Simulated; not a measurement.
**CuF$_{2}$: computed DOS**

```cif
data_structure
_symmetry_space_group_name_H-M 'P2_1/c'
_symmetry_Int_Tables_number 14
_cell_length_a 3.3090
_cell_length_b 4.5690
_cell_length_c 5.3620
_cell_angle_alpha 90.000
_cell_angle_beta 121.110
_cell_angle_gamma 90.000
_cell_volume 69.41
loop_
_atom_site_label
_atom_site_type_symbol
_atom_site_symmetry_multiplicity
_atom_site_Wyckoff_symbol
_atom_site_fract_x
_atom_site_fract_y
_atom_site_fract_z
_atom_site_occupancy
Cu1 Cu 2 a 0.00000 0.00000 0.00000 1
F1 F 4 e 0.25580 0.29680 0.29510 1
```

The runs use the primitive cell with vectors (3.309, 0.000, 0.000), (0.000, 4.569, 0.000), (-2.770, 0.000, 4.591) Å, to which the k mesh refers.

The cell is COD entry 1533167, as deposited and not checked against the literature; nothing was relaxed.

Computed with DFT, PBE, all-electron LAPW, scalar-relativistic.

The runs use a Γ-centred 10×6×6 k mesh, Fermi–Dirac smearing of 0.08 eV, basis error target 1 meV/atom, no spin polarisation.

States per eV and cell, averaged over 0.6 eV, from -7.6 to 5.4 eV, with energies (bin centres) from the Fermi level; empty bins are left out. The partial columns, the largest 4 alone, are projections on Löwdin-orthogonalised atomic shells (those that the program's projection atoms carry: the occupied ones and, for some elements, an empty d or f shell; other empty shells have no column), summed over atoms of an element. Weights on diffuse s and p shells depend on that basis and aren't pure angular character.

```csv
E (eV),total,F 2p,Cu 3d,Cu 4s,F 2s
-7.4,0.13,0.10,0.01,0.02,0.00
-6.8,3.25,2.58,0.32,0.31,0.02
-6.2,3.31,2.58,0.54,0.14,0.02
-5.6,6.92,5.61,1.15,0.09,0.02
-5.0,7.40,6.06,1.20,0.06,0.02
-4.4,7.16,6.13,0.89,0.06,0.02
-3.8,4.93,4.15,0.73,0.02,0.01
-3.2,6.75,6.28,0.44,0.01,0.01
-2.6,0.14,0.14,0.01,0.00,0.00
-2.0,0.89,0.06,0.82,0.00,0.00
-1.4,17.16,1.57,15.42,0.06,0.04
-0.8,7.94,1.30,6.40,0.08,0.09
-0.2,4.74,1.29,3.32,0.03,0.05
0.4,2.61,0.89,1.67,0.01,0.02
1.0,0.00,0.00,0.00,0.00,0.00
3.4,0.04,0.00,0.00,0.03,0.01
4.0,0.17,0.01,0.00,0.12,0.03
4.6,0.29,0.03,0.01,0.21,0.04
5.2,0.41,0.05,0.01,0.30,0.05
```

(1) Which of the resolved shells contributes most within 0.3 eV of the Fermi level?

(2) Where is the centre of the filled Cu 3d states between -14 eV and the top of the filled states?

Answers

(1) Cu 3d, with 68 % of all states there; F 2p follows with 30 %.

(2) -1.84 eV from the Fermi level.

Cost: the run behind this (6 atoms in its input) needed 2.7 min on 2 threads (processor not recorded). The program was a development build.
